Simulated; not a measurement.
# Bands of Ti3Sn

```
Ti Sn
1.0
     4.15693    0.00000    0.00000
     0.00000    4.15693    0.00000
     0.00000    0.00000    4.15693
Ti Sn
3 1
Direct
  0.50000 0.50000 0.00000
  0.50000 0.00000 0.50000
  0.00000 0.50000 0.50000
  0.00000 0.00000 0.00000
```

Atom numbers follow the list: Ti1, Ti2, Ti3, Sn4.

The cell is the one relaxed in the Materials Project (mp-570691), not relaxed further here; entries there can be hypothetical.

No spin–orbit coupling, which matters for the heavy atoms here.

All numbers below come from DFT, r2SCAN, all-electron LAPW, scalar-relativistic.

Numerical set-up: a Γ-centred 8×8×8 k mesh, Fermi–Dirac smearing of 0.03 eV, basis error target 1 meV/atom, no spin polarisation.

Points in fractions of the reciprocal vectors of this cell: Γ (0, 0, 0), X (0, 0.5, 0), M (0.5, 0.5, 0), R (0.5, 0.5, 0.5). The path joins them by straight lines in the order Γ–X–M–Γ–R–X–R–M; legs that retrace an earlier one aren't tabulated. Energies are in eV from the Fermi level.

Q: Is there a gap?

A: none: bands cross the Fermi level, a metal.

Q: List the levels between -8 and 1.5 eV at the symmetry points.

A: 
Γ: -3.13, -1.81 (×2), -1.18 (×3), -0.55 (×3)
X: -5.71, -2.18 (×2), -1.92, -0.74, -0.53, 0.31 (×2), 0.74, 0.96
M: -7.94, -4.51 (×2), -2.42, -1.78, -0.55, -0.31 (×2), 0.51 (×2)
R: -7.91, -2.82 (×3), -2.09 (×3), 0.39, 0.60 (×3)

Cost: the run behind this (4 atoms in its input) took 75 s of wall time on one thread of Intel Xeon at 2.5 GHz (Skylake/Cascade Lake), with a peak memory of 0.62 GiB. Command: `dft run input.yaml --threads 1 --pin off --max-ram 4096MiB --backend cpu --events-out ev --progress --plain --runs-dir out`. The host was shared, so the time is rough. The program was a development build.
